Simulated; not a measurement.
LiPd under changes of volume

One of the cells (13.697 Å³/atom); the others are scaled copies at fixed shape and fractional positions:

```
CELL_PARAMETERS angstrom
2.76730 0.00000 0.00000
-1.38365 2.39655 0.00000
0.00000 0.00000 4.13060
ATOMIC_POSITIONS crystal
Pd 0.33333 0.66667 0.50000
Li 0.00000 0.00000 0.00000
```

```yaml
Program: an electronic-structure code
Functional: PBE
Potentials_or_basis: built-in PAW
Cutoff: "420 eV (not typed: the program's choice for these potentials)"
k_mesh: 11 × 11 × 7
Occupations: fermi-dirac, width 0.05 eV
Spin: no spin polarisation
```

```csv
volume (Å³/atom),energy over the lowest point (meV/atom),pressure (GPa)
12.875,32.38,9.4
13.149,18.61,6.9
13.423,8.91,4.6
13.697,?,?
13.971,0.00,0.8
14.245,0.04,-0.8
14.519,2.63,-2.2
```

Q: What does the run at 13.697 Å³/atom give?

A: Energy over the lowest point 2.84 meV/atom; pressure 2.6 GPa.

Worked out: A Birch-Murnaghan fit of order 3 (a polynomial in V^(-2/3)) to the other rows has its minimum at 14.10 Å³/atom with B0 = V·E''(V) = 82 GPa and B' = 5.0 at fixed shape and positions, which overstates the stiffness. It gives 2.84 meV/atom at 13.697 Å³/atom, against the run's 2.84, and -dE/dV = 2.6 GPa, against 2.6.

Energies are extrapolated to zero smearing.

Cost: 7 timed runs behind this (PBE single point; inputs of 2 atoms) took 1.3 to 1.8 s of wall time each (median 1.7 s), on 2 threads of Arm Neoverse V1. Launch command: `dft run input.yaml --threads 2 --pin off --max-ram 5120MiB --backend cpu --events-out ev --progress --plain --runs-dir out`. The hosts were shared, so the times are rough. The program was a development build.
